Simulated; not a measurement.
Here is a calculation.

input.yaml

```yaml
crystal:
  lattice:
    - [1.7487, 1.0096124157, 6.827]
    - [-1.7487, 1.0096124157, 6.827]
    - [0.0, -2.0192248315, 6.827]
  atoms:
    - { symbol: Ag, position: [0.844, 0.844, 0.844] }
    - { symbol: Cr, position: [0.0, 0.0, 0.0], spin: 3.0 }
    - { symbol: S, position: [0.2659, 0.2659, 0.2659] }
    - { symbol: S, position: [0.7287, 0.7287, 0.7287] }
hamiltonian:
  xc: rpbe
  pseudopotentials: { kind: paw }
  dispersion: d4
magnetization:
  spin_polarized: true
kpoints:
  mp_grid: { grid: [9, 9, 9] }
scf:
  occupations: { method: fermi_dirac, width: 0.05 }
output:
  forces: true
  stress: true
  write_density: true
  write_potential: true
  elf: true
  volumetric_format: npy
relax:
  f_tol: 0.01
  max_steps: 40
  cell: { stress_tol: 0.05 }
```

Potentials or basis: built-in PAW.

Run with:

```sh
$ dft run input.yaml --threads 2 --pin off --max-ram 5632MiB --backend cpu --events-out ev --progress --plain --runs-dir out
```

Q: Predict the relaxed cell.

A: a = 7.081 Å, b = 7.081 Å, c = 7.081 Å, α = 27.97°, β = 27.97°, γ = 27.97°.

Q: What does it give for the band gap on the k mesh?

A: 0.62 eV, indirect (least direct gap 0.91 eV).

Q: Estimate the absolute moment.

A: 3.22 μB per cell.

Q: What does it give for the space group after relaxing (to 0.05 Å)?

A: R3m (No. 160).

The path:
```tsv
step	energy change (eV)	largest force (eV/Å)	volume (Å³)
1	0.0000	0.6315	72.32
2	-0.0588	0.2197	69.46
3	-0.0627	0.0192	68.92
4	-0.0628	0.0060	68.96
5	-0.0618	0.0059	68.96
6	-0.0618	0.0013	68.99
7	-0.0618	0.0013	68.99
```

Caveat: odd divisions of the mesh miss points on the zone boundary, where band edges often lie, so the gap on the mesh can be too wide; the plane-wave basis is chosen anew once the cell has moved, so the energies of steps on either side of that aren't comparable; a cell with one magnetic atom can't hold antiferromagnetic order, which such compounds often take; the PAW data sets come from PBE, with cores solved anew for the run's functional, which leaves a small shift of forces and pressure. A k mesh can miss the band edges.

The RPBE+D4 cell relaxation behind this (4 atoms in its input) needed 71 s (wall time) on 2 threads of Intel Xeon Platinum 8488C (Sapphire Rapids), with a peak memory of 0.7 GiB. The host was shared, so the time is rough. The program was a development build.
